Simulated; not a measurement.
**ZnS with an S vacancy — gradients around a point defect**

Defect: an S vacancy, cell charge +2, 31 atoms; a supercell of ZnS (wurtzite type, P6_3mc) built from a structure deposited in the COD, with the ions relaxed around the defect (PBE).

```cif
data_Zn16S15
_symmetry_space_group_name_H-M 'P3m1'
_symmetry_Int_Tables_number 156
_cell_length_a 7.6220
_cell_length_b 7.6220
_cell_length_c 12.4680
_cell_angle_alpha 90.000
_cell_angle_beta 90.000
_cell_angle_gamma 120.000
loop_
_atom_site_label
_atom_site_type_symbol
_atom_site_symmetry_multiplicity
_atom_site_Wyckoff_symbol
_atom_site_fract_x
_atom_site_fract_y
_atom_site_fract_z
Zn1 Zn 1 a 0.0000 0.0000 0.9562
Zn2 Zn 1 a 0.0000 0.0000 0.5047
Zn3 Zn 3 d 0.9955 0.4977 0.9973
Zn4 Zn 3 d 0.9979 0.4990 0.5071
Zn9 Zn 3 d 0.1964 0.8036 0.2649
Zn10 Zn 3 d 0.1681 0.8319 0.7499
Zn15 Zn 1 c 0.6667 0.3333 0.2633
Zn16 Zn 1 c 0.6667 0.3333 0.7504
S17 S 1 a 0.0000 0.0000 0.6909
S18 S 3 d 0.9921 0.4960 0.1869
S19 S 3 d 0.9998 0.4999 0.6914
S24 S 3 d 0.1664 0.8336 0.4419
S25 S 3 d 0.1694 0.8306 0.9403
S30 S 1 c 0.6667 0.3333 0.4447
S31 S 1 c 0.6667 0.3333 0.9384
```

One atom of each set is listed.

The vacancy sits at fractional position (0.0000, 0.0000, 0.1925).

Level of theory: DFT, PBE, plane waves and PAW, scalar-relativistic, 420 eV cutoff, Γ-centred 3×3×2 k-points, Fermi–Dirac smearing 0.01 eV, cell charge +2.

C_Q = eQV_zz/h, which is 24.18 MHz for Q = 1 b and V_zz = 10²¹ V/m²; η = (V_xx − V_yy)/V_zz.

Moments used: Q(67Zn) = 122.0 mb; Q(33S) = -69.40 mb.

The last gradient column comes from a run on the pure host: its own cell of 4 atoms at the same lattice, PBE, 10×10×6 k-points, ions relaxed with PBE. Small differences can come from the two k-meshes.

(1) List the sites by distance from the defect with their parameters.

## Answers

(1) The run is not spin-polarised.

```tsv
site	atoms alike	distance (Å)	V_zz (10²¹ V/m²)	η	C_Q (MHz)	V_zz (η) in the pure host
Zn9	3	2.75	15.91	0.12	46.9	0.022 (0.00)
Zn1	1	2.95	15.39	0.00	45.4	0.022 (0.00)
S24	3	3.81	3.26	0.39	-5.47	0.19 (0.00)
S18	3	3.81	-3.32	0.63	5.56	0.19 (0.00)
S25	3	3.86	2.23	0.29	-3.74	0.19 (0.00)
Zn2	1	3.89	-1.17	0.00	-3.46	0.022 (0.00)
Zn16	1	7.05	1.13	0.00	3.34	0.022 (0.00)
S19	3	7.29	0.65	0.21	-1.10	0.19 (0.00)
```

The nearest sites are listed, then the nearest (where missing) and the farthest of each element: 8 of 15 sites, with |V_zz| up to 3.31 on the others.

Against the pure host, among the host's own atoms, the gradient tensor moves most on Zn9 at 2.75 Å, by 15.92 along its most changed direction (V_zz from 0.022 to 15.91); on S19, the farthest listed (7.29 Å), it moves by 0.46. On S25 the largest value lies along another axis than in the host, so the two V_zz can't be compared directly.

The defect repeats with the cell of 31 atoms, so it feels its images. S18, Zn16 and S19 lie about as near to a second image as to the first, so V_zz and η there (zeros too) aren't those beside a lone defect. A uniform background compensates the cell's charge.

Timing: of two timed runs behind this (inputs of 4 to 31 atoms), the shorter needed 52 s of wall time and the longer 9.5 min, on one thread of Arm Neoverse N1 or Arm Neoverse V1. Launch command: `dft run input.yaml --threads 1 --pin off --max-ram 3072MiB --backend cpu --events-out ev --progress --plain --runs-dir out`. The machines were shared with other jobs. The program was a development build.
